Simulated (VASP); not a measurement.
# Ni (Fm-3m) in VASP: notebook, part 2 of 2

VASP 6.6.1.

### 3 Relaxation of cell and atoms, BEEF-vdW, collinear spin, ferromagnetic start

INCAR reads:

```
ALGO = Normal
EDIFF = 1E-6
EDIFFG = -0.02
ENCUT = 600
GGA = BF
IBRION = 2
ISIF = 3
ISMEAR = -1
ISPIN = 2
LASPH = T
LCHARG = F
LMAXMIX = 4
LORBIT = 11
LREAL = F
LUSE_VDW = T
LWAVE = F
MAGMOM = 1
NELM = 150
NSW = 60
PREC = Accurate
SIGMA = 0.05
ZAB_VDW = -1.8867
```

KPOINTS reads:

```
k-points
0
Gamma
  13 13 13
```

POSCAR reads:

```
Ni
1.0
    0.0000000000      1.7375729330      1.7375729330
    1.7375729330      0.0000000000      1.7375729330
    1.7375729330      1.7375729330      0.0000000000
Ni
1
Direct
    0.0000000000      0.0000000000      0.0000000000
```

Potentials or basis: VASP PAW PBE potentials, release 64 (Ni).

Run with:

```sh
$ cat potpaw_PBE.64/Ni/POTCAR > POTCAR
$ mpirun -np 1 vasp_std > vasp.out
```

OUTCAR:

```text
EDIFF = 1E-6
   EDIFFG = -0.02
   ENCUT = 600
   GGA = BF
   IBRION = 2
   ISIF = 3
   ISMEAR = -1
   ISPIN = 2
   LASPH = T
   LORBIT = 11
   LREAL = F
   NELM = 150
   NSW = 60
   PREC = Accurate

 ion  position               nearest neighbor table
   1  0.000  0.000  0.000-

  LATTYP: Found a face centered cubic cell.
 ALAT       =     3.4751458660

  Lattice vectors:

 A1 = (   0.0000000000,   1.7375729330,   1.7375729330)
 A2 = (   1.7375729330,   0.0000000000,   1.7375729330)
 A3 = (   1.7375729330,   1.7375729330,   0.0000000000)

Analysis of symmetry for initial positions (statically):
=====================================================================
 Subroutine PRICEL returns:
 Original cell was already a primitive cell.

 Routine SETGRP: Setting up the symmetry group for a
 face centered cubic supercell.

 Subroutine GETGRP returns: Found 48 space group operations
 (whereof 48 operations were pure point group operations)
 out of a pool of 48 trial point group operations.

The static configuration has the point symmetry O_h .

Analysis of symmetry for dynamics (positions and initial velocities):
=====================================================================
 Subroutine PRICEL returns:
 Original cell was already a primitive cell.

 Routine SETGRP: Setting up the symmetry group for a
 face centered cubic supercell.

 Subroutine GETGRP returns: Found 48 space group operations
 (whereof 48 operations were pure point group operations)
 out of a pool of 48 trial point group operations.

The dynamic configuration has the point symmetry O_h .

[... 236 lines left out ...]

 number of electron      10.0000010 magnetization       0.6227460

 Free energy of the ion-electron system (eV)
  ---------------------------------------------------
  ext. energy  EPLUGINS =         0.00000000
  ---------------------------------------------------
  free energy    TOTEN  =        -2.54254925 eV

  energy without entropy =       -2.52920126  energy(sigma->0) =       -2.53587526

 E-fermi :   8.8689     XC(G=0): -13.3611

 val. band max:        8.8684389734   @ k =  -0.4615   0.4615   0.0000
 cond. band min:       8.8804527430   @ k =  -0.3846   0.0769   0.0000
 fundamental gap:      0.0120137696
 Fermi energy:         8.8688931922

 spin component 1

 k-point     1 :       0.0000    0.0000    0.0000
  band No.  band energies     occupation
      1       0.1190      1.00000
      2       6.4613      1.00000
      3       6.4613      1.00000
      4       6.4613      1.00000
      5       7.5875      1.00000
      6       7.5875      1.00000
      7      32.6149      0.00000
      8      36.3554      0.00000
      9      36.3555      0.00000
     10      36.3555      0.00000
[... 287 lines left out ...]
 k-point    24 :       0.4615    0.1538    0.0000
  band No.  band energies     occupation
      1       4.5202      1.00000
      2       6.1210      1.00000
      3       6.5169      1.00000
      4       6.8560      1.00000
      5       8.2399      1.00000
      6       9.7145      0.00000
      7      16.7330      0.00000
      8      27.6315      0.00000
      9      29.2667      0.00000
     10      31.3901      0.00000

 [... further k-points ...]

 spin component 2

 k-point     1 :       0.0000    0.0000    0.0000
  band No.  band energies     occupation
      1       0.0417      1.00000
      2       7.2541      1.00000
      3       7.2541      1.00000
      4       7.2541      1.00000
      5       8.1873      1.00000
      6       8.1873      1.00000
      7      32.3842      0.00000
      8      36.2874      0.00000
      9      36.2875      0.00000
     10      36.2875      0.00000
[... 331 lines left out ...]
  energy  without entropy=       -2.5292012633  energy(sigma->0) =       -2.53587526

Total vdW correction in eV:      1.6875532

 reached required accuracy - stopping structural energy minimisation

 total charge

# of ion       s       p       d       tot
------------------------------------------
    1        0.484   0.469   8.333   9.286

 magnetization (x)

# of ion       s       p       d       tot
------------------------------------------
    1       -0.006  -0.026   0.673   0.640
```

CONTCAR:

```text
Ni
   1.00000000000000
     0.0000000000000000    1.7676530455121895    1.7676530455121895
     1.7676530455121895    0.0000000000000000    1.7676530455121895
     1.7676530455121895    1.7676530455121895   -0.0000000000000000
  Ni
     1
Direct
     0.0000000000000000    0.0000000000000000    0.0000000000000000

  0.00000000E+00  0.00000000E+00  0.00000000E+00
```

It took 82 s on 1 thread of Intel Xeon Platinum 8259CL at 2.50GHz (Skylake/Cascade Lake), shared host; peak memory 0.25 GiB.

Results:

```
Free energy                                           : -2.5425 eV
Relaxed volume                                        : 11.05 Å³/atom
Relaxed cell                                          : a = 2.500 Å, b = 2.500 Å, c = 2.500 Å, α = 60.00°, β = 60.00°, γ = 60.00°
Space group after relaxing (to 0.05 Å)                : Fm-3m (No. 225)
Energy gained by relaxing                             : 17.6 meV/atom
Ionic steps                                           : 3
Pressure after relaxing                               : 0.0 GPa
Band gap on the k mesh                                : none (metal or under the smearing width)
Net moment                                            : 0.62 μB per cell
Site moments                                          : Ni +0.64 μB
Valence electrons inside the program's atomic spheres : Ni 9.29
```

Step by step:
| step | energy change (eV) | largest force (eV/Å) | pressure (GPa) | volume (Å³) |
| --- | --- | --- | --- | --- |
| 1 | 0.0000 | 0.0000 | 10.81 | 10.49 |
| 2 | -0.0028 | 0.0000 | -8.03 | 11.60 |
| 3 | -0.0176 | 0.0000 | -0.01 | 11.05 |

Final structure:
```
CELL_PARAMETERS angstrom
0.00000 1.76765 1.76765
1.76765 0.00000 1.76765
1.76765 1.76765 0.00000
ATOMIC_POSITIONS crystal
Ni 0.00000 0.00000 0.00000
```

Caveat: the PAW data sets were made with another functional, which shifts forces and pressure a little.

### 4 Single point, LDA+U

This run uses another cell than the first one: it holds 2 atoms, not 1.

INCAR reads:

```
SYSTEM = Ni
PREC = Accurate ; ENCUT = 520
EDIFF = 1E-7 ; ISMEAR = -1
SIGMA = 0.05 ; LREAL = .False.
LASPH = .True. ; NELM = 100
ALGO = Normal ; ISIF = 2
LWAVE = .False. ; LCHARG = .True.
LMAXMIX = 4 ; LDAU = .True.
LDAUTYPE = 2 ; LDAUL = 2
LDAUU = 4 ; LDAUJ = 0
LDAUPRINT = 1 ; GGA = CA
LELF = .True. ; LVHAR = .True.
```

KPOINTS reads:

```
Automatic mesh
0
Gamma
  10 10 10
  0 0 0
```

POSCAR reads:

```
Ni
1.0
    0.0000000000      1.7375729330      1.7375729330
    1.7375729330      0.0000000000      1.7375729330
    3.4751458660      3.4751458660      0.0000000000
Ni
2
Direct
    0.0000000000      0.0000000000      0.0000000000
    0.0000000000      0.0000000000      0.5000000000
```

Potentials or basis: VASP PAW LDA potentials, release 64 (Ni).

Run with:

```sh
$ cat potpaw_LDA.64/Ni/POTCAR > POTCAR
$ mpirun -np 1 vasp_std > vasp.out
```

Run time: 15 s. Hardware: 1 thread of Intel Xeon 6975P-C (Granite Rapids), shared host; peak memory 0.14 GiB.

It converged, with:

```
Free energy            : -7.9507 eV
Pressure               : -22.4 GPa
Band gap on the k mesh : none (metal or under the smearing width)
```

Levels at points of the mesh, in eV from the Fermi level:
```csv
k point,band 6,band 7,band 8,band 9,band 10,band 11,band 12,band 13,band 14
"(0.00, 0.00, 0.00)",-1.99,-1.97,-1.04,-1.04,-0.08,-0.08,0.70,6.80,23.53
"(0.50, 0.00, 0.00)",-0.25,-0.07,-0.07,0.22,0.23,0.69,3.52,6.80,10.09
"(0.00, 0.00, 0.50)",-1.85,-1.85,-1.85,-0.84,-0.84,-0.84,-0.84,15.45,15.45
"(0.50, 0.00, 0.50)",-1.85,-1.24,-1.24,0.00,0.00,3.20,3.20,9.58,9.58
```

Eigenvalues of the final occupation matrices:
```tsv
site	spin	trace	eigenvalues
site 1 d	1	4.29	0.83 0.83 0.83 0.90 0.90
site 1 d	2	4.29	0.83 0.83 0.83 0.90 0.90
site 2 d	1	4.29	0.83 0.83 0.83 0.90 0.90
site 2 d	2	4.29	0.83 0.83 0.83 0.90 0.90
```

Caveat: the run breaks the cell's symmetry a little; the run has no spin polarisation; U without spin polarisation on a metal has little footing; the U is typed as a test and isn't derived for this compound.

### 5 Single point, PBE, collinear spin, ferromagnetic start

INCAR reads:

```
  PREC = Accurate
  ENCUT = 520
  EDIFF = 1E-6
  ISMEAR = 0
  SIGMA = 0.011
  LREAL = False
  LASPH = True
  NELM = 150
  ALGO = Normal
  ISIF = 2
  LWAVE = False
  LCHARG = True
  ISPIN = 2
  MAGMOM = 1
  LORBIT = 11
  LMAXMIX = 4
  GGA = PE
  LELF = True
  LVHAR = True
  NBANDS = 15
```

KPOINTS reads:

```
Automatic mesh
0
Gamma
  13 13 13
```

POSCAR reads:

```
Ni
1.0
    0.0000000000      1.7375729330      1.7375729330
    1.7375729330      0.0000000000      1.7375729330
    1.7375729330      1.7375729330      0.0000000000
Ni
1
Direct
    0.0000000000      0.0000000000      0.0000000000
```

Potentials or basis: VASP PAW PBE potentials, release 64 (Ni).

Run with:

```sh
$ cat potpaw_PBE.64/Ni/POTCAR > POTCAR
$ mpirun -np 1 vasp_std > vasp.out
```

Run time: 35 s. Hardware: 1 thread of Intel Xeon Platinum 8559C (Emerald Rapids), shared host; peak memory 0.13 GiB.

The run converged. Its results:

- Free energy: -5.4644 eV
- Pressure: 7.8 GPa
- Band gap on the k mesh: none (metal or under the smearing width)
- Net moment: 0.62 μB per cell
- Site moments: Ni +0.63 μB
- Valence electrons inside the program's atomic spheres: Ni 9.38

Levels at points of the mesh, in eV from the Fermi level:
Spin up:
```csv
k point,band 2,band 3,band 4,band 5,band 6,band 7,band 8,band 9
"(0.00, 0.00, 0.00)",-2.55,-2.55,-2.55,-1.31,-1.31,24.00,28.16,28.16
```
Spin down:
| k point | band 3 | band 4 | band 5 | band 6 | band 7 | band 8 |
| --- | --- | --- | --- | --- | --- | --- |
| (0.00, 0.00, 0.00) | -1.80 | -1.80 | -0.74 | -0.74 | 23.86 | 28.13 |

### 6 Relaxation of cell and atoms, PBE, collinear spin, ferromagnetic start

INCAR reads:

```
SYSTEM = Ni
PREC     = Accurate       ! precision mode
ENCUT    = 600            ! plane-wave cutoff, eV
EDIFF    = 1E-6           ! SCF threshold, eV
ISMEAR   = -1             ! smearing method
SIGMA    = 0.05           ! smearing width, eV
LREAL    = .False.        ! projectors in reciprocal space
LASPH    = .True.         ! aspherical terms in the spheres
NELM     = 150            ! most SCF steps
ALGO     = Fast           ! electronic algorithm
ISIF     = 3              ! what is computed and relaxed
LWAVE    = .False.        ! write WAVECAR
LCHARG   = .False.        ! write CHGCAR
ISPIN    = 2              ! spin polarisation
MAGMOM   = 1              ! initial moments
LORBIT   = 11             ! projections on sites
LMAXMIX  = 4              ! l up to which the mixer works
GGA      = PE             ! functional
IBRION   = 2              ! ionic algorithm
NSW      = 60             ! ionic steps
EDIFFG   = -0.01          ! ionic threshold
```

KPOINTS reads:

```
regular mesh
0
Gamma
  13 13 13
  0 0 0
```

POSCAR is that of step 5.

Potentials or basis: VASP PAW PBE potentials, release 64 (Ni).

Run with:

```sh
$ cat potpaw_PBE.64/Ni/POTCAR > POTCAR
$ mpirun -np 1 vasp_std > vasp.out
```

OUTCAR:

```text
SYSTEM = Ni
   PREC = Accurate
   ENCUT = 600
   EDIFF = 1E-6
   ISMEAR = -1
   LREAL = .False.
   LASPH = .True.
   NELM = 150
   ISIF = 3
   ISPIN = 2
   LORBIT = 11
   GGA = PE
   IBRION = 2
   NSW = 60
   EDIFFG = -0.01

 ion  position               nearest neighbor table
   1  0.000  0.000  0.000-

  LATTYP: Found a face centered cubic cell.
 ALAT       =     3.4751458660

  Lattice vectors:

 A1 = (   0.0000000000,   1.7375729330,   1.7375729330)
 A2 = (   1.7375729330,   0.0000000000,   1.7375729330)
 A3 = (   1.7375729330,   1.7375729330,   0.0000000000)

Analysis of symmetry for initial positions (statically):
=====================================================================
 Subroutine PRICEL returns:
 Original cell was already a primitive cell.

 Routine SETGRP: Setting up the symmetry group for a
 face centered cubic supercell.

 Subroutine GETGRP returns: Found 48 space group operations
 (whereof 48 operations were pure point group operations)
 out of a pool of 48 trial point group operations.

The static configuration has the point symmetry O_h .

Analysis of symmetry for dynamics (positions and initial velocities):
=====================================================================
 Subroutine PRICEL returns:
 Original cell was already a primitive cell.

 Routine SETGRP: Setting up the symmetry group for a
 face centered cubic supercell.

 Subroutine GETGRP returns: Found 48 space group operations
 (whereof 48 operations were pure point group operations)
 out of a pool of 48 trial point group operations.

The dynamic configuration has the point symmetry O_h .

Analysis of structural, dynamic, and magnetic symmetry:
=====================================================================
 Subroutine PRICEL returns:
 Original cell was already a primitive cell.

 Routine SETGRP: Setting up the symmetry group for a
 face centered cubic supercell.

 Subroutine GETGRP returns: Found 48 space group operations
 (whereof 48 operations were pure point group operations)
 out of a pool of 48 trial point group operations.

The overall configuration has the point symmetry O_h .

 Subroutine INISYM returns: Found 48 space group operations
[... 141 lines left out ...]
  ---------------------------------------------------
  ext. energy  EPLUGINS =         0.00000000
  ---------------------------------------------------
  free energy    TOTEN  =        -5.47037378 eV

  energy without entropy =       -5.45766256  energy(sigma->0) =       -5.46401817

------------------------ aborting loop because EDIFF is reached ----------------------------------------

  FORCE on cell =-STRESS in cart. coord.  units (eV):
  Direction    XX          YY          ZZ          XY          YZ          ZX
  --------------------------------------------------------------------------------------
  -------------------------------------------------------------------------------------
  Total        0.5115396      0.5115396      0.5115396      0.0000000      0.0000000      0.0000000
  in kB       78.1143281     78.1143281     78.1143281      0.0000000      0.0000000      0.0000000
  external PRESSURE =      78.1143281 kB  Pullay stress =       0.0000000 kB
[... 57 lines left out ...]
--------------------------------------- Ionic step        3  -------------------------------------------

 number of electron      10.0000009 magnetization       0.6256953

 Free energy of the ion-electron system (eV)
  ---------------------------------------------------
  ext. energy  EPLUGINS =         0.00000000
  ---------------------------------------------------
  free energy    TOTEN  =        -5.47951638 eV

  energy without entropy =       -5.46617948  energy(sigma->0) =       -5.47284793

 E-fermi :   9.3785     XC(G=0): -13.2547

 val. band max:        9.3727078000   @ k =   0.3846   0.0769   0.0000
 cond. band min:       9.3826088379   @ k =   0.3846   0.3846   0.0000
 fundamental gap:      0.0099010379
 Fermi energy:         9.3784918331

 spin component 1

 k-point     1 :       0.0000    0.0000    0.0000
  band No.  band energies     occupation
      1       0.3634      1.00000
      2       6.9423      1.00000
      3       6.9423      1.00000
      4       6.9423      1.00000
      5       8.1200      1.00000
      6       8.1200      1.00000
      7      33.0936      0.00000
      8      36.9563      0.00000
      9      36.9563      0.00000
     10      36.9563      0.00000
[... 287 lines left out ...]
 k-point    24 :       0.4615    0.1538    0.0000
  band No.  band energies     occupation
      1       4.8841      1.00000
      2       6.5584      1.00000
      3       6.9679      1.00000
      4       7.3524      1.00000
      5       8.7988      0.99999
      6      10.2028      0.00000
      7      17.2595      0.00000
      8      28.1731      0.00000
      9      29.8326      0.00000
     10      31.9789      0.00000

 [... further k-points ...]

 spin component 2

 k-point     1 :       0.0000    0.0000    0.0000
  band No.  band energies     occupation
      1       0.3323      1.00000
      2       7.6938      1.00000
      3       7.6938      1.00000
      4       7.6938      1.00000
      5       8.7024      1.00000
      6       8.7024      1.00000
      7      32.9383      0.00000
      8      36.9394      0.00000
      9      36.9394      0.00000
     10      36.9394      0.00000
[... 327 lines left out ...]
  FREE ENERGIE OF THE ION-ELECTRON SYSTEM (eV)
  ---------------------------------------------------
  free  energy   TOTEN  =        -5.4795163777 eV

  energy  without entropy=       -5.4661794811  energy(sigma->0) =       -5.47284793

 reached required accuracy - stopping structural energy minimisation

 total charge

# of ion       s       p       d       tot
------------------------------------------
    1        0.497   0.497   8.315   9.310

 magnetization (x)

# of ion       s       p       d       tot
------------------------------------------
    1       -0.006  -0.024   0.667   0.637
```

Wall time 51 s (1 thread of Intel Xeon Platinum 8559C (Emerald Rapids), shared host); peak memory 0.14 GiB.

What came out:

```yaml
Free_energy: -5.4795 eV
Relaxed_volume: 10.88 Å³/atom
Relaxed_cell: a = 2.487 Å, b = 2.487 Å, c = 2.487 Å, α = 60.00°, β = 60.00°, γ = 60.00°
Space_group_after_relaxing_to_0.05_Å: Fm-3m (No. 225)
Energy_gained_by_relaxing: 9.1 meV/atom
Ionic_steps: 3
Pressure_after_relaxing: 0.0 GPa
Band_gap_on_the_k_mesh: none (metal or under the smearing width)
Net_moment: 0.63 μB per cell
Site_moments: Ni +0.64 μB
Valence_electrons_inside_the_program's_atomic_spheres: Ni 9.31
```

The path:
```
step  energy change (eV)  largest force (eV/Å)  pressure (GPa)  volume (Å³)
   1              0.0000                0.0000            7.81        10.49
   2             -0.0004                0.0000           -6.52        11.29
   3             -0.0091                0.0000           -0.03        10.88
```

Final structure:
```
Ni
1.0
     0.00000    1.75879    1.75879
     1.75879    0.00000    1.75879
     1.75879    1.75879    0.00000
Ni
1
Direct
  0.00000 0.00000 0.00000
```

### 7 The reference run

An earlier run on the cell as given: functional PBEsol; potentials or basis VASP PAW PBE potentials, release 64 (Ni); cutoff 520 eV; k mesh 13 × 13 × 13; occupations fermi-dirac, width 0.05 eV; collinear spin, ferromagnetic start; starting moments [1.0] μB.

- Pressure: -2.4 GPa
- Band gap on the k mesh: none (metal or under the smearing width)
- Net moment: 0.62 μB per cell
- Site moments: Ni +0.63 μB
- Valence electrons inside the program's atomic spheres: Ni 9.38

### 8 Summary

| task | level | potentials or basis | spin | U | cell | k mesh | cutoff (eV) | smearing | supercell matrix | ladder | gap on the mesh (eV) | pressure (GPa) | moment (μB) | relaxed volume (Å³/atom) |
| --- | --- | --- | --- | --- | --- | --- | --- | --- | --- | --- | --- | --- | --- | --- |
| relaxation of cell and atoms | vdW-DF | VASP PAW PBE potentials, release 64 (Ni) | collinear, ferromagnetic start | - | relaxed | 13 × 13 × 13 | 600 | fermi-dirac 0.05 eV | - | - | none | -0.1 | 0.62 | 11.38 |
| relaxation of cell and atoms | BEEF-vdW | VASP PAW PBE potentials, release 64 (Ni) | collinear, ferromagnetic start | - | relaxed | 13 × 13 × 13 | 600 | fermi-dirac 0.05 eV | - | - | none | 0.0 | 0.62 | 11.05 |
| single point | LDA+U | VASP PAW LDA potentials, release 64 (Ni) | off | Ni d U = 4 eV | as given | 10 × 10 × 10 | 520 | fermi-dirac 0.05 eV | [1, 0, 0, 0, 1, 0, 0, 0, 2] | - | none | -22.4 | - | - |
| single point | PBE | VASP PAW PBE potentials, release 64 (Ni) | collinear, ferromagnetic start | - | as given | 13 × 13 × 13 | 520 | gaussian 0.011 eV | - | - | none | 7.8 | 0.62 | - |
| relaxation of cell and atoms | PBE | VASP PAW PBE potentials, release 64 (Ni) | collinear, ferromagnetic start | - | relaxed | 13 × 13 × 13 | 600 | fermi-dirac 0.05 eV | - | - | none | 0.0 | 0.63 | 10.88 |
| single point | PBEsol | VASP PAW PBE potentials, release 64 (Ni) | collinear, ferromagnetic start | - | as given | 13 × 13 × 13 | 520 | fermi-dirac 0.05 eV | - | free | none | -2.4 | 0.62 | - |

Caveats: the PAW data sets were made with another functional, which shifts forces and pressure a little (some runs); the run breaks the cell's symmetry a little (some runs); U without spin polarisation on a metal has little footing (some runs); the U is typed as a test and isn't derived for this compound (some runs).

Total energies depend on the potentials used, so only differences within one code and one set of settings carry meaning.
